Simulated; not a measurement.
# CeP2Pd2: single point with PBE

The system is CeP2Pd2.

```xyz
5
Lattice="-2.0680 2.0680 5.0160 2.0680 -2.0680 5.0160 2.0680 2.0680 -5.0160" Properties=species:S:1:pos:R:3 pbc="T T T"
Ce    0.0000    0.0000    0.0000
Pd    2.0680    0.0000    2.5080
Pd    0.0000    2.0680    2.5080
P     0.0000    0.0000    6.1339
P     0.0000    0.0000    3.8980
```

The cell is a database's computed one.

```yaml
Program: an electronic-structure code
Task: single point
Functional: PBE
Potentials_or_basis: built-in PAW
Cutoff: "420 eV (not typed: the program's choice for these potentials)"
k_mesh: 9 × 9 × 9
Occupations: gaussian, width 0.014 eV
Spin: collinear spin, ferromagnetic start
Starting_moments: "[1.0, 0.0, 0.0, 0.0, 0.0] μB"
```

* Pressure: -0.5 GPa
* Band gap on the k mesh: none (metal or under the smearing width)
* Net moment: 0.06 μB per cell
* Absolute moment: 0.07 μB per cell
* Site moments: Ce +0.06; Pd -0.00; P -0.00 μB

Stress tensor (GPa, compression positive):
```
-0.86  0.00  0.00
 0.00 -0.86  0.00
 0.00  0.00  0.26
```

Levels at points of the mesh, in eV from the Fermi level:
Spin up:
```csv
k point,band 27,band 28,band 29,band 30,band 31,band 32
"(0.00, 0.00, 0.00)",-1.31,-1.25,-0.99,-0.99,0.19,0.22
```
Spin down:
```csv
k point,band 26,band 27,band 28,band 29,band 30,band 31,band 32,band 33
"(0.00, 0.00, 0.00)",-2.11,-1.31,-1.24,-0.99,-0.99,0.22,0.29,0.30
```

Run time: 28 s on 2 threads of Intel(R) Xeon(R) Platinum 8175M CPU @ 2.50GHz (Skylake/Cascade Lake) (shared host), peak memory 0.75 GiB.

Caveat: the magnetic or orbital state may not be the lowest; spin-orbit coupling is left out, which moves the levels of the heavy elements; without U or exact exchange the f levels are misplaced, which can close gaps and shift moments and volumes; the starting moments weren't kept. The state reached can hang on the start; a lower one may exist.
